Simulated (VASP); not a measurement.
# Si (a cell with a defect) in VASP: a series of runs

Aim: see how the results for Si (a cell with a defect) move with the level of theory and the settings. Levels: HSE06, PBEsol. Tasks: single point.

Program: VASP 6.6.1. These are calculated values, not measurements. Logs are shortened: lines on timing, memory, paths and dates and some standing lists are left out, and cuts for length are marked.

## 1. The crystal as given

The cell holds a defect, 23 atoms: a = 11.534 Å, b = 7.689 Å, c = 7.689 Å, α = 60.00°, β = 60.00°, γ = 60.00°.

## 2. Single point, HSE06, collinear spin, ferromagnetic start

File POSCAR:

```
Si                                      
1.0
    0.0000000000      8.1555000000      8.1555000000
    5.4370000000      0.0000000000      5.4370000000
    5.4370000000      5.4370000000      0.0000000000
  Si            
    23
Direct
     0.9988833911322686    0.0007337021800373    0.5019170841072067
     0.9986531046004531    0.5000798784103277    0.0016961563734452
     0.9995087621216560    0.4986352427338352    0.5015679699013846
     0.3296803210385138    0.0005132156579629    0.0014680021338176
     0.3284369983442158    0.0012643391895893    0.5055168918062418
     0.3292392073623653    0.5027870771954588    0.0020769087920007
     0.3316418111934060    0.5005941116641859    0.5013309964426695
     0.6674745500843112    0.0031179937740818    0.0029136684519447
     0.6688278559331605    0.0021520227227438    0.4939845792830939
     0.6682049588743185    0.4954420979407552    0.0015471414028944
     0.6664162126439925    0.5007903052323122    0.5006302808425143
     0.0781434845043258    0.1222455443526813    0.1237325489487793
     0.0779453749880154    0.1199280253225940    0.6430046988072882
     0.0791387612360370    0.6361803563194446    0.1231906819628907
     0.0812194813694770    0.6258557203812677    0.6267035639260773
     0.4141191279904362    0.1256986692545776    0.1279879933837175
     0.4171986246035116    0.1248657266973830    0.6245946063781976
     0.4168655671060817    0.6238019134441370    0.1255739079584104
     0.4160390795343069    0.6251305757667014    0.6261080148888973
     0.7651448942883577    0.1191050084599744    0.1174498409696586
     0.7486186297792845    0.1247470041201354    0.6271502129261262
     0.7484847157024840    0.6274939793490886    0.1246420639176847
     0.7496500855690268    0.6265414898307359    0.6259931863950778
```

File INCAR.step1:

```
SYSTEM = Si
ALGO = Normal
EDIFF = 1E-5
ENCUT = 350
GGA = PE
ISIF = 2
ISMEAR = 0
ISPIN = 2
ISYM = -1
KPAR = 2
LASPH = .TRUE.
LCHARG = .FALSE.
LORBIT = 11
LREAL = Auto
LWAVE = .TRUE.
MAGMOM = 0 0 0 0 0 0 0 0 0 0 0 0.5 0.5 0.5 0 0 0 0 0 0.5 0 0 0
NBANDS = 67
NELM = 70
NKRED = 2
NUPDOWN = 2
PREC = Accurate
SIGMA = 0.03
TIME = 0.4
```

File INCAR.step2:

```
SYSTEM = Si
ALGO = Damped
EDIFF = 1E-4
ENCUT = 350
GGA = PE
HFSCREEN = 0.2
ISIF = 2
ISMEAR = 0
ISPIN = 2
ISTART = 1
ISYM = -1
KPAR = 2
LASPH = .TRUE.
LCHARG = .FALSE.
LHFCALC = .TRUE.
LORBIT = 11
LREAL = Auto
LWAVE = .FALSE.
MAGMOM = 0 0 0 0 0 0 0 0 0 0 0 0.5 0.5 0.5 0 0 0 0 0 0.5 0 0 0
NBANDS = 67
NELM = 70
NKRED = 2
NUPDOWN = 2
PREC = Accurate
PRECFOCK = Fast
SIGMA = 0.03
TIME = 0.4
```

File KPOINTS:

```
k-points
0
G
  2 2 2
  0 0 0
```

Potentials or basis: VASP PAW PBE potentials, release 64 (Si).

Command:

```bash
$ cat potpaw_PBE.64/Si/POTCAR > POTCAR
$ cp INCAR.step1 INCAR
$ mpirun -np 4 vasp_std > vasp.out
$ cp INCAR.step2 INCAR
$ mpirun -np 4 vasp_std > vasp.out
```

OUTCAR:

```text
SYSTEM = Si
   EDIFF = 1E-4
   ENCUT = 350
   GGA = PE
   HFSCREEN = 0.2
   ISIF = 2
   ISMEAR = 0
   ISPIN = 2
   ISTART = 1
   ISYM = -1
   LASPH = .TRUE.
   LHFCALC = .TRUE.
   LORBIT = 11
   LREAL = Auto
   NELM = 70
   NKRED = 2
   NUPDOWN = 2
   PREC = Accurate
   PRECFOCK = Fast

 ion  position               nearest neighbor table
   1  0.999  0.001  0.502-  15 2.35  21 2.36  12 2.38  13 2.38
   2  0.999  0.500  0.002-  15 2.35  22 2.36  12 2.37  14 2.38
   3  1.000  0.499  0.502-  23 2.35  15 2.35  14 2.38  13 2.38
   4  0.330  0.001  0.001-  18 2.37  17 2.37  12 2.37  16 2.38
   5  0.328  0.001  0.506-  17 2.36  13 2.36  19 2.36  16 2.37
   6  0.329  0.503  0.002-  14 2.36  19 2.36  18 2.36  16 2.37
   7  0.332  0.501  0.501-  15 2.36  17 2.36  18 2.36  19 2.36
   8  0.667  0.003  0.003-  22 2.36  21 2.36  20 2.37  16 2.39
   9  0.669  0.002  0.494-  21 2.36  23 2.36  20 2.37  17 2.37
  10  0.668  0.495  0.002-  23 2.36  22 2.36  20 2.37  18 2.37
  11  0.666  0.501  0.501-  19 2.36  23 2.36  22 2.36  21 2.36
  12  0.078  0.122  0.124-   4 2.37   2 2.37   1 2.38
  13  0.078  0.120  0.643-   5 2.36   3 2.38   1 2.38
  14  0.079  0.636  0.123-   6 2.36   2 2.38   3 2.38
  15  0.081  0.626  0.627-   1 2.35   3 2.35   2 2.35   7 2.36
  16  0.414  0.126  0.128-   6 2.37   5 2.37   4 2.38   8 2.39
  17  0.417  0.125  0.625-   7 2.36   5 2.36   4 2.37   9 2.37
  18  0.417  0.624  0.126-   7 2.36   6 2.36   4 2.37  10 2.37
  19  0.416  0.625  0.626-  11 2.36   7 2.36   6 2.36   5 2.36
  20  0.765  0.119  0.117-  10 2.37   9 2.37   8 2.37
  21  0.749  0.125  0.627-   1 2.36   9 2.36   8 2.36  11 2.36
  22  0.748  0.627  0.125-   2 2.36  10 2.36   8 2.36  11 2.36
  23  0.750  0.627  0.626-   3 2.35  10 2.36   9 2.36  11 2.36

IMPORTANT INFORMATION: All symmetrisations will be switched off!
NOSYMM: (Re-)initialisation of all symmetry stuff for point group C_1.

----------------------------------------------------------------------------------------

                                     Primitive cell

  volume of cell :     482.1690

  direct lattice vectors                    reciprocal lattice vectors
     0.000000000  8.155500000  8.155500000    -0.061308320  0.061308320  0.061308320
     5.437000000  0.000000000  5.437000000     0.091962479 -0.091962479  0.091962479
     5.437000000  5.437000000  0.000000000     0.091962479  0.091962479 -0.091962479

  length of vectors
    11.533618708  7.689079139  7.689079139     0.106189124  0.159283687  0.159283687

  position of ions in fractional coordinates (direct lattice)
     0.998883391  0.000733702  0.501917084
     0.998653105  0.500079878  0.001696156
[... 153 lines left out ...]
  ext. energy  EPLUGINS =         0.00000000
  ---------------------------------------------------
  free energy    TOTEN  =      -141.50107247 eV

  energy without entropy =     -141.50107247  energy(sigma->0) =     -141.50107247

 E-fermi :   4.6013     XC(G=0):  -7.7202

 val. band max:        5.5582414049   @ k =   0.0000   0.0000   0.0000
 cond. band min:       5.0516951573   @ k =   0.5000   0.0000   0.0000
 fundamental gap:     -0.5065462476
 Fermi energy:         5.6910711256

 spin component 1

 k-point     1 :       0.0000    0.0000    0.0000
  band No.  band energies     occupation
      1      -8.1143      1.00000
      2      -6.7431      1.00000
      3      -6.4107      1.00000
      4      -5.6442      1.00000
      5      -5.5692      1.00000
      6      -5.4809      1.00000
[... 477 lines left out ...]
     57       8.4918      0.00000
     58       9.0268      0.00000
 Fermi energy:         4.6013083094

 spin component 2

 k-point     1 :       0.0000    0.0000    0.0000
  band No.  band energies     occupation
      1      -7.9726      1.00000
      2      -6.5702      1.00000
      3      -6.3120      1.00000
      4      -5.4948      1.00000
      5      -5.4089      1.00000
      6      -5.3058      1.00000
[... 477 lines left out ...]
     57       8.5736      0.00000
     58       9.0893      0.00000
 [bands above 58 left out]

------------------------ aborting loop because EDIFF is reached ----------------------------------------

  FORCE on cell =-STRESS in cart. coord.  units (eV):
  Direction    XX          YY          ZZ          XY          YZ          ZX
  --------------------------------------------------------------------------------------
  -------------------------------------------------------------------------------------
  Total       -7.0352164     -7.3874799     -6.8307964     -0.8486591      0.1559325     -0.0209960
  in kB      -23.3770006    -24.5475212    -22.6977428     -2.8199708      0.5181409     -0.0697666
  external PRESSURE =     -23.5407549 kB  Pullay stress =       0.0000000 kB

 VOLUME and BASIS-vectors are now :
 -----------------------------------------------------------------------------
  energy-cutoff  :      350.00
  volume of cell :      482.17
      direct lattice vectors                 reciprocal lattice vectors
     0.000000000  8.155500000  8.155500000    -0.061308320  0.061308320  0.061308320
     5.437000000  0.000000000  5.437000000     0.091962479 -0.091962479  0.091962479
     5.437000000  5.437000000  0.000000000     0.091962479  0.091962479 -0.091962479

 POSITION                                       TOTAL-FORCE (eV/Angst)
 -----------------------------------------------------------------------------------
      2.73291     10.87532      8.15038        -0.019053      0.001247     -0.003974
      2.72816      8.15374     10.86345        -0.001447      0.073446      0.035970
      5.43810     10.87852     10.86257        -0.044175     -0.011819      0.023989
      0.01077      2.69669      2.69150         0.072448      0.032441      0.036118
      2.75537      5.42706      2.68544        -0.036718     -0.020049      0.039716
      2.74495      2.69640      5.41876        -0.009792      0.045389     -0.040653
[... 15 lines left out ...]
      4.08936      6.78195      9.51595        -0.093454      0.113266      0.113656
      6.81003      9.51730      9.52028        -0.074601      0.095552      0.094339
 -----------------------------------------------------------------------------------
    total drift:                               -0.007550      0.001248     -0.002234

  FREE ENERGIE OF THE ION-ELECTRON SYSTEM (eV)
  ---------------------------------------------------
  free  energy   TOTEN  =      -141.5010724675 eV

  energy  without entropy=     -141.5010724675  energy(sigma->0) =     -141.50107247

 total charge

# of ion       s       p       d       tot
------------------------------------------
    1        0.766   0.933   0.000   1.698
    2        0.764   0.937   0.000   1.702
    3        0.764   0.937   0.000   1.701
    4        0.763   0.941   0.000   1.704
    5        0.761   0.947   0.000   1.709
    6        0.761   0.949   0.000   1.710
[... 15 lines left out ...]
   22        0.762   0.952   0.000   1.715
   23        0.762   0.954   0.000   1.716
--------------------------------------------------
tot         17.721  21.335   0.000  39.056

 magnetization (x)

# of ion       s       p       d       tot
------------------------------------------
    1        0.000   0.002   0.000   0.002
    2        0.000   0.008   0.000   0.008
    3        0.000   0.004   0.000   0.005
    4        0.006   0.032   0.000   0.038
    5        0.003   0.022   0.000   0.025
    6        0.002   0.021   0.000   0.024
[... 15 lines left out ...]
   22        0.001   0.022   0.000   0.023
   23        0.001   0.022   0.000   0.023
--------------------------------------------------
tot          0.138   0.688   0.000   0.825
```

OSZICAR.step1:

```text
N       E                     dE             d eps       ncg     rms          rms(c)
DAV:   1     0.163231643429E+03    0.16323E+03   -0.27288E+04  2176   0.812E+02
DAV:   2    -0.105750007764E+03   -0.26898E+03   -0.25333E+03  2636   0.144E+02
DAV:   3    -0.121778643417E+03   -0.16029E+02   -0.15696E+02  2776   0.323E+01
DAV:   4    -0.122113110376E+03   -0.33447E+00   -0.33243E+00  2760   0.567E+00
DAV:   5    -0.122120780472E+03   -0.76701E-02   -0.76619E-02  2752   0.810E-01    0.160E+01
DAV:   6    -0.120695706872E+03    0.14251E+01   -0.17385E+00  2632   0.320E+00    0.957E+00
DAV:   7    -0.120163233767E+03    0.53247E+00   -0.12349E+00  2600   0.301E+00    0.266E+00
DAV:   8    -0.120191623559E+03   -0.28390E-01   -0.21495E-01  2576   0.125E+00    0.861E-01
DAV:   9    -0.120193097922E+03   -0.14744E-02   -0.11316E-02  2760   0.350E-01    0.386E-01
DAV:  10    -0.120194968788E+03   -0.18709E-02   -0.60523E-03  2656   0.221E-01    0.213E-01
DAV:  11    -0.120196209142E+03   -0.12404E-02   -0.17470E-03  2520   0.119E-01    0.118E-01
DAV:  12    -0.120196657958E+03   -0.44882E-03   -0.42298E-04  2528   0.629E-02    0.621E-02
DAV:  13    -0.120196766739E+03   -0.10878E-03   -0.96675E-05  2480   0.304E-02    0.239E-02
DAV:  14    -0.120196786384E+03   -0.19645E-04   -0.22621E-05  2056   0.145E-02    0.904E-03
DAV:  15    -0.120196790875E+03   -0.44919E-05   -0.62749E-06  1472   0.802E-03
   1 F= -.12019679E+03 E0= -.12019535E+03  d E =-.288446E-02  mag=     2.0000
```

Run time: 9 min. Hardware: 4 MPI ranks of Intel Xeon Platinum 8375C at 2.90GHz (Ice Lake), shared host; peak memory 0.69 GiB.

Results:

| Quantity | Value |
| --- | --- |
| Free energy | -141.5011 eV |
| Pressure | -2.4 GPa |
| Largest force | 0.199 eV/Å |
| Net moment | 2.00 μB per cell |
| Site moments | Si +0.00, +0.01, +0.04, +0.03, +0.02, +0.05, +0.08, +0.10, +0.22 μB |
| Valence electrons inside the program's atomic spheres | Si 1.70, 1.71, 1.72, 1.64, 1.65, 1.66 |

Forces on the atoms (eV/Å):
```
Si  -0.019  0.001 -0.004
Si  -0.001  0.073  0.036
Si  -0.044 -0.012  0.024
Si   0.072  0.032  0.036
Si  -0.037 -0.020  0.040
Si  -0.010  0.045 -0.041
Si   0.003 -0.026 -0.028
Si   0.097 -0.098 -0.106
Si   0.118 -0.114 -0.113
Si   0.111 -0.093 -0.124
Si   0.083 -0.121 -0.125
Si  -0.027 -0.029  0.038
Si   0.002 -0.039  0.041
Si  -0.029 -0.020 -0.074
Si   0.040 -0.006 -0.033
Si  -0.036  0.009  0.024
Si  -0.046  0.064 -0.003
Si  -0.048 -0.007  0.058
Si   0.019  0.044  0.052
Si   0.000 -0.010 -0.014
Si  -0.082  0.118  0.107
Si  -0.093  0.113  0.114
Si  -0.075  0.096  0.094
```

Stress tensor (GPa, compression positive):
```
-2.34 -0.28 -0.01
-0.28 -2.45  0.05
-0.01  0.05 -2.27
```

Caveat: the k mesh is coarse (spacing up to 0.50 Å⁻¹), so the values aren't converged, least of all with exact exchange; the PAW data sets were made with another functional, which shifts forces and pressure a little; the cell was measured hot, at 618 K; the total moment is fixed, so each spin has its own Fermi level.

## 3. Single point, PBEsol, collinear spin, ferromagnetic start

File INCAR:

```
PREC = Accurate ; ENCUT = 350
EDIFF = 1E-5 ; ISMEAR = 0
SIGMA = 0.03 ; LREAL = Auto
LASPH = True ; NELM = 120
ALGO = Normal ; ISIF = 2
LWAVE = False ; LCHARG = False
ISPIN = 2 ; MAGMOM = 0 0 0 0 0 0 0 0 0 0 0 0.5 0.5 0.5 0 0 0 0 0 0.5 0 0 0
LORBIT = 11 ; GGA = PS
NBANDS = 67 ; KPAR = 4
```

File KPOINTS:

```
Automatic mesh
0
Gamma
  2 3 3
```

File POSCAR:

```
Si
1.0
    0.0000000000      8.1555000000      8.1555000000
    5.4370000000      0.0000000000      5.4370000000
    5.4370000000      5.4370000000      0.0000000000
Si
23
Direct
    0.0000000000      0.0000000000      0.5000000000
    0.0000000000      0.5000000000      0.0000000000
    0.0000000000      0.5000000000      0.5000000000
    0.3333330000      0.0000000000      0.0000000000
    0.3333330000      0.0000000000      0.5000000000
    0.3333330000      0.5000000000      0.0000000000
    0.3333330000      0.5000000000      0.5000000000
    0.6666670000      0.0000000000      0.0000000000
    0.6666670000      0.0000000000      0.5000000000
    0.6666670000      0.5000000000      0.0000000000
    0.6666670000      0.5000000000      0.5000000000
    0.0833333333      0.1250000000      0.1250000000
    0.0833333333      0.1250000000      0.6250000000
    0.0833333333      0.6250000000      0.1250000000
    0.0833333333      0.6250000000      0.6250000000
    0.4166663333      0.1250000000      0.1250000000
    0.4166663333      0.1250000000      0.6250000000
    0.4166663333      0.6250000000      0.1250000000
    0.4166663333      0.6250000000      0.6250000000
    0.7500003333      0.1250000000      0.1250000000
    0.7500003333      0.1250000000      0.6250000000
    0.7500003333      0.6250000000      0.1250000000
    0.7500003333      0.6250000000      0.6250000000
```

Potentials or basis: VASP PAW PBE potentials, release 64 (Si).

Command:

```bash
$ cat potpaw_PBE.64/Si/POTCAR > POTCAR
$ mpirun -np 4 vasp_std > vasp.out
```

Run time: 2 min. Hardware: 4 MPI ranks of Intel Xeon Platinum 8488C (Sapphire Rapids), shared host; peak memory 0.59 GiB.

The run converged. Its results:

* Free energy: -128.6891 eV
* Pressure: -1.1 GPa
* Largest force: 0.408 eV/Å
* Band gap on the k mesh: none (metal or under the smearing width)
* Net moment: 0.07 μB per cell
* Valence electrons inside the program's atomic spheres: Si 1.68, 1.69, 1.63

Forces on the atoms (eV/Å):
```
Si   0.025  0.033 -0.003
Si   0.025 -0.003  0.033
Si   0.019 -0.006 -0.006
Si   0.074 -0.094 -0.094
Si   0.109  0.024 -0.105
Si   0.109 -0.105  0.024
Si  -0.001  0.006  0.006
Si  -0.023  0.288  0.288
Si  -0.179  0.067  0.192
Si  -0.179  0.192  0.067
Si  -0.019  0.026  0.026
Si  -0.036 -0.160 -0.160
Si   0.124 -0.045 -0.155
Si   0.124 -0.155 -0.045
Si   0.003 -0.013 -0.013
Si   0.052  0.014  0.014
Si  -0.003 -0.098  0.010
Si  -0.003  0.010 -0.098
Si  -0.023 -0.001 -0.001
Si  -0.232  0.121  0.121
Si  -0.002 -0.047 -0.032
Si  -0.002 -0.032 -0.047
Si   0.037 -0.021 -0.021
```

Stress tensor (GPa, compression positive):
```
-1.23  0.03  0.03
 0.03 -1.09 -0.02
 0.03 -0.02 -1.09
```

Levels at points of the mesh, in eV from the Fermi level:
Spin up:
```csv
k point,band 44,band 45,band 46,band 47,band 48,band 49
"(0.00, 0.00, 0.00)",-0.55,-0.54,0.43,0.52,0.57,0.72
"(0.50, 0.00, 0.00)",-0.67,-0.66,-0.36,0.49,0.51,0.53
```
Spin down:
| k point | band 42 | band 43 | band 44 | band 45 | band 46 | band 47 | band 48 | band 49 | band 50 | band 51 |
| --- | --- | --- | --- | --- | --- | --- | --- | --- | --- | --- |
| (0.00, 0.00, 0.00) | -1.24 | -0.84 | -0.55 | -0.53 | 0.44 | 0.52 | 0.57 | 0.72 | 0.75 | 1.00 |
| (0.50, 0.00, 0.00) | -1.12 | -1.07 | -0.66 | -0.66 | -0.35 | 0.49 | 0.51 | 0.53 | 0.62 | 0.75 |

Caveat: the PAW data sets were made with another functional, which shifts forces and pressure a little; the cell was measured hot, at 618 K.

## 4. Single point, PBEsol, collinear spin, ferromagnetic start

Changes to INCAR since step 3:

```diff
@@ -6,3 +6,3 @@
 LWAVE = False ; LCHARG = False
-ISPIN = 2 ; MAGMOM = 0 0 0 0 0 0 0 0 0 0 0 0.5 0.5 0.5 0 0 0 0 0 0.5 0 0 0
+ISPIN = 2 ; MAGMOM = 0 0 0 0 0 0 0 0 0 0 0 0.1 0.1 0.1 0 0 0 0 0 0.1 0 0 0
 LORBIT = 11 ; GGA = PS
```

KPOINTS is that of step 3.

POSCAR is that of step 3.

Command:

```bash
$ cat potpaw_PBE.64/Si/POTCAR > POTCAR
$ mpirun -np 4 vasp_std > vasp.out
```

Run time: 2.1 min. Hardware: 4 MPI ranks of Intel Xeon Platinum 8488C (Sapphire Rapids), shared host; peak memory 0.59 GiB.

It converged, with:

| Item | Value |
| --- | --- |
| Free energy | -128.6891 eV |
| Pressure | -1.1 GPa |
| Largest force | 0.408 eV/Å |
| Band gap on the k mesh | none (metal or under the smearing width) |
| Net moment | 0.08 μB per cell |
| Valence electrons inside the program's atomic spheres | Si 1.68, 1.69, 1.63 |

Forces on the atoms (eV/Å):
```
Si   0.025  0.033 -0.003
Si   0.025 -0.003  0.033
Si   0.019 -0.006 -0.006
Si   0.075 -0.094 -0.094
Si   0.109  0.024 -0.105
Si   0.109 -0.105  0.024
Si  -0.001  0.006  0.006
Si  -0.023  0.288  0.288
Si  -0.179  0.067  0.192
Si  -0.179  0.192  0.067
Si  -0.019  0.026  0.026
Si  -0.036 -0.160 -0.160
Si   0.124 -0.045 -0.155
Si   0.124 -0.155 -0.045
Si   0.003 -0.013 -0.013
Si   0.052  0.014  0.014
Si  -0.003 -0.098  0.010
Si  -0.003  0.010 -0.098
Si  -0.023 -0.001 -0.001
Si  -0.232  0.121  0.121
Si  -0.002 -0.047 -0.032
Si  -0.002 -0.032 -0.047
Si   0.037 -0.021 -0.021
```

Stress tensor (GPa, compression positive):
```
-1.23  0.03  0.03
 0.03 -1.09 -0.02
 0.03 -0.02 -1.09
```

Levels at points of the mesh, in eV from the Fermi level:
Spin up:
```csv
k point,band 43,band 44,band 45,band 46,band 47,band 48,band 49,band 50
"(0.00, 0.00, 0.00)",-0.84,-0.55,-0.53,0.43,0.52,0.57,0.72,0.75
"(0.50, 0.00, 0.00)",-1.07,-0.67,-0.66,-0.36,0.49,0.51,0.53,0.62
```
Spin down:
```tsv
k point	band 43	band 44	band 45	band 46	band 47	band 48	band 49	band 50
(0.00, 0.00, 0.00)	-0.84	-0.55	-0.53	0.44	0.52	0.57	0.72	0.75
(0.50, 0.00, 0.00)	-1.07	-0.66	-0.66	-0.35	0.49	0.51	0.53	0.62
```

Caveat: the PAW data sets were made with another functional, which shifts forces and pressure a little; the cell was measured hot, at 618 K.
